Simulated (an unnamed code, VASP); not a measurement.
**Two plane-wave programs on N**

```
N
1.0
     4.16723    0.00000    0.00000
    -2.08362    3.60893    0.00000
     0.00000    0.00000    7.00600
N
4
Direct
  0.30216 0.60432 0.26470
  0.33333 0.66667 0.17107
  0.66667 0.33333 0.82893
  0.66667 0.33333 0.67107
```

Alike in both runs: task single point; functional PBEsol; k mesh 6 × 6 × 4; occupations gaussian, width 0.05 eV; no spin polarisation.

|  | VASP | unnamed code |
| --- | --- | --- |
| version | VASP 6.6.1 | unnamed code |
| potentials or method | VASP PAW PBE potentials, release 64 (N) | scalar-relativistic, plane waves, PAW |
| plane-wave cutoff (eV) | 520 | 420 |
| valence electrons in the cell | 20 | 20 |

```tsv
	VASP	unnamed code	unnamed code less VASP
gap on the k mesh at the Fermi level (eV)	6.83	6.72	-0.117
least direct gap on the mesh (eV)	6.84	6.72	-0.117
rms of the force components (eV/Å)	127.465	122.992	-4.4730
```

Atom by atom the forces differ by 4.529 eV/Å (rms over components).

Caveats: the standard files for N, O and F lose accuracy on very short bonds; the PAW data sets were made with another functional, which shifts forces and pressure a little (VASP). A k mesh can miss the band edges.

Run times:

|  | VASP | unnamed code |
| --- | --- | --- |
| wall time | not given | 13 s |
| run on | 1 core | 1 thread |
| processor | AMD EPYC 9R45 (Zen 5) | not recorded |
| launch command | `mpirun -np 1 vasp_std > vasp.out` | `dft run input.yaml --threads 1 --pin off --max-ram 1228MiB --backend cpu --events-out ev --progress --plain --runs-dir out` |

Each run was timed once on a host shared with other jobs, which can slow it. A time includes anything else that the run computed. The unnamed code was a development build. These times show the scale of the cost.
